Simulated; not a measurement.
MgCl$_{2}$: checking dH/dP = V

These are results of an electronic-structure code, DFT PBE, scalar-relativistic, plane waves, PAW, not measurements. Settings: 420 eV cutoff, 9×9×9 k-mesh, Gaussian smearing of 0.02 eV, no spin polarisation.

Starting point, cell and atoms relaxed:

```
CELL_PARAMETERS angstrom
1.83766 1.06097 6.66881
-1.83766 1.06097 6.66881
0.00000 -2.12194 6.66881
ATOMIC_POSITIONS crystal
Mg 0.00000 0.00000 0.00000
Cl 0.26476 0.26476 0.26476
Cl 0.73524 0.73524 0.73524
```

Cell and atoms were relaxed at each target pressure within the start's symmetry (R-3m), at zero temperature; other phases can be more stable under pressure. H = E + PV with P the target; E is the free energy at the smearing used, whose derivative the pressure is, per atom and counted from zero pressure.

```csv
P (GPa),V (Å³/atom),E − E0 (meV),H − H0 (meV)
0,26.004,0.0,0.0
1,23.080,7.0,151.0
4,20.605,42.0,556.4
12,17.964,165.4,1510.9
25,15.824,403.7,2872.9
50,13.624,900.2,5151.9
90,11.732,1703.5,8293.5
```

**Question.** Thermodynamics gives dH/dP = V along a relaxed path. Integrate V over P by the trapezoid rule and compare with the computed enthalpies.

**Answer.** With 1 eV/Å³ = 160.22 GPa, each step adds the mean volume times ΔP / 160.22:
```tsv
P (GPa)	∫V dP (meV)	H − H0 (meV)	difference (meV)
1	153.2	151.0	2.1
4	562.2	556.4	5.8
12	1525.1	1510.9	14.2
25	2895.9	2872.9	23.0
50	5193.4	5151.9	41.5
90	8358.5	8293.5	65.0
```

V(P) curves upward, so the trapezoid rule runs high; integrating a smooth curve through the same points puts that excess at about 66.5 meV at 90 GPa, against the 65.0 meV found.

**Question.** At 90 GPa, how much of the enthalpy change is stored energy and how much is the PV term?

**Answer.** E rises by 1703 meV/atom and PV is 90 × 11.732 / 160.22 = 6590 meV/atom, so PV makes 79 % of ΔH. So between rival structures at high pressure a small difference in volume can outweigh the difference in energy: 1 % of this volume is worth 65.9 meV/atom at this pressure.

**Question.** What bulk modulus do the lowest pressures give?

**Answer.** From the pressures that the runs reached, 0.02 GPa (26.004 Å³) and 1.00 GPa (23.080 Å³), B = −ΔP/Δln V = 0.98 / 0.1193 = 8 GPa, a mean over that range. Where layers or molecules are held by dispersion forces, this functional describes the zero-pressure volume and B poorly.

**Question.** The gap is 5.636 eV at 0.02 GPa and 5.555 eV at 1.00 GPa. What pressure coefficient and volume deformation potential follow?

**Answer.** dE_g/dP = -82.9 meV/GPa, and a_V = dE_g/d ln V = −B dE_g/dP = 0.68 eV. A gap that closes or barely moves under pressure is usual where the conduction edge lies away from the zone centre, has d character, or where the bands broaden faster than they shift. If the edges move to other points of the zone within the range, this is a mean of two slopes. Gaps are Kohn–Sham gaps over the whole zone.

Run times: 14 of the runs behind this (inputs of 3 atoms) needed 5.2 to 42 s of wall time each (median 13 s), on one thread (processor not recorded). Of these: PBE cell relaxation, 16 s. Launch command: `dft run input.yaml --threads 1 --pin off --max-ram 1331MiB --backend cpu --events-out ev --progress --plain --runs-dir out`. The program was a development build.
